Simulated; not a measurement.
Computed with DFT PBE, scalar-relativistic, plane waves, PAW. Settings: cutoff 420 eV, Γ-centred meshes spaced at most about 0.3 Å⁻¹, and about 0.25 Å⁻¹ or finer for metals (2π included), Gaussian smearing. No spin polarisation.

These are static total energies at zero pressure.

Two forms of YB₄ were relaxed alike.

1.

```
CELL_PARAMETERS angstrom
3.72451 0.00000 0.00000
0.00000 3.72451 0.00000
0.00000 0.00000 3.72451
ATOMIC_POSITIONS crystal
Y 0.00000 0.00000 0.00000
B 0.50000 0.50000 0.50000
B 0.00000 0.50000 0.50000
B 0.50000 0.00000 0.50000
B 0.50000 0.50000 0.00000
```

2.

```
CELL_PARAMETERS angstrom
4.10677 0.00000 0.00000
0.00000 4.10677 0.00000
0.00000 0.00000 4.10677
ATOMIC_POSITIONS crystal
Y 0.00000 0.00000 0.00000
B 0.35246 0.35246 0.35246
B 0.64753 0.64753 0.35246
B 0.35246 0.64753 0.64753
B 0.64753 0.35246 0.64753
```

Question: Which would you expect to be lower, and how large is the difference?

Answer: Cell 1 is lower, by 269 meV/atom. Cell 1 has space group Pm-3m (No. 221), 10.3 Å³/atom and no gap on its mesh; cell 2 has space group P-43m (No. 215), 13.9 Å³/atom and no gap. Counting B atoms around Y (those within 1.25 times the shortest such distance or 1.15 times the sum of covalent radii, 1.27 where that leaves under three; a plus sign parts nearer from farther groups), cell 1 has Y 12+8 and cell 2 has Y 4. Cell 1 holds B–B bonds in all directions (shortest 1.86 Å); cell 2 holds B–B units of three or more atoms (shortest 1.71 Å). The denser one is the lower, and pressure would at first widen the difference. Even the lower one lies +0.80 eV/atom against the reference forms of the elements (uncorrected), so neither is stable at this level. In cell 1, around Y lie 12 B at 2.63 Å and 8 B at 3.23 Å; B on a site of symmetry m-3m has 6 B at 1.86 Å; around B on a site of symmetry 4/mmm lie 2 B at 1.86 Å, 4 Y at 2.63 Å and 8 B at 2.63 Å. In cell 2, Y is surrounded by 4 B at 2.51 Å; B is surrounded by 3 B at 1.71 Å and 1 Y at 2.51 Å. Both come from invented guesses. The lowest form computed isn't among them: it has space group P4/mbm (No. 127), 10.1 Å³/atom, is reached from a Materials Project cell and lies 1.40 eV/atom below the best shown.

Cells relaxed within their symmetry can be saddle points. Some types were kept out of the candidates beforehand, so the set may lack a known form.
